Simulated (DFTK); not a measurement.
Set up this calculation in DFTK 0.8.2, as the native input.

```
Task                         : single point
Functional                   : PBE
Potentials or basis          : dojo.nc.sr.pbe.v0_4_1.standard.upf (PBE)
Cutoff                       : 1143 eV
k mesh                       : 8 × 8 × 8
Occupations                  : fermi-dirac, width 0.05 eV
Spin                         : no spin polarisation
Valence electrons            : Ba 10, O 6
SCF tolerance on the density : 1e-06
```

The system is BaO.

```
Ba O
1.0
     0.00000    2.75000    2.75000
     2.75000    0.00000    2.75000
     2.75000    2.75000    0.00000
Ba O
1 1
Direct
  0.00000 0.00000 0.00000
  0.50000 0.50000 0.50000
```

These files were run (other wordings do the same):

run.jl

```julia
using DFTK
using PseudoPotentialData
using Unitful, UnitfulAtomic
using LinearAlgebra, Printf
include("save.jl")
disable_threading()

# lattice vectors are the columns
lattice = austrip(1u"Å") * [           0.0           2.75           2.75;
                     2.75            0.0           2.75;
                     2.75           2.75            0.0]
symbols   = [:Ba, :O]
positions = [[0.0, 0.0, 0.0],
             [0.5, 0.5, 0.5]]
pseudopotentials = PseudoFamily("dojo.nc.sr.pbe.v0_4_1.standard.upf")
elements = Dict(s => ElementPsp(s, pseudopotentials) for s in unique(symbols))
atoms    = [elements[s] for s in symbols]

build_model(lattice, positions; symmetries=true) =
    model_DFT(lattice, atoms, positions;
              functionals=PBE(),
              temperature=austrip(0.05u"eV"),
              smearing=Smearing.FermiDirac(),
              symmetries)
Ecut  = 42.0  # hartree
kgrid = [8, 8, 8]
tol   = 1e-6
to_GPa = ustrip(uconvert(u"GPa", 1u"hartree/bohr^3"))

model = build_model(lattice, positions)
basis = PlaneWaveBasis(model; Ecut, kgrid)
display(basis)
scfres = self_consistent_field(basis;
                               tol,
                               nbandsalg=AdaptiveBands(model; n_bands_converge=13))
display(scfres.energies)
@printf "Fermi level: %.6f eV\n" ustrip(auconvert(u"eV", something(scfres.εF, NaN)))
forces = compute_forces_cart(scfres)
println("Forces (eV/Å)")
for (s, f) in zip(symbols, forces)
    @printf "%-3s %12.6f %12.6f %12.6f\n" s ustrip.(auconvert.(u"eV/Å", f))...
end
stress = compute_stresses_cart(scfres)
println("Stress (GPa)")
display(round.(stress * to_GPa; digits=4))
println("Levels at the first k-point (eV): ", round.(ustrip.(auconvert.(u"eV", scfres.eigenvalues[1][1:scfres.n_bands_converge])); digits=4))
save_scf!(scfres; forces, stress)
```

Potentials or basis: dojo.nc.sr.pbe.v0_4_1.standard.upf (PBE).

Run with:

```bash
$ julia --threads=1 run.jl  # save.jl only writes the numbers to a file and isn't shown; printed stress counts tension as positive; times include loading and compiling
```

It gave:

```json
{"Pressure": "3.8 GPa", "Band gap on the k mesh": "1.94 eV, direct"}
```

Caveat: this release of the barium file is off; the files of the heavy main-group elements may lack f projectors, which makes oxides come out too large; spin-orbit coupling is left out, which moves the levels of the heavy elements.

Wall time 3.7 min on 1 thread of AMD EPYC 7R43 64-Core Processor (Zen 3) (shared host), peak memory 1.6 GiB.
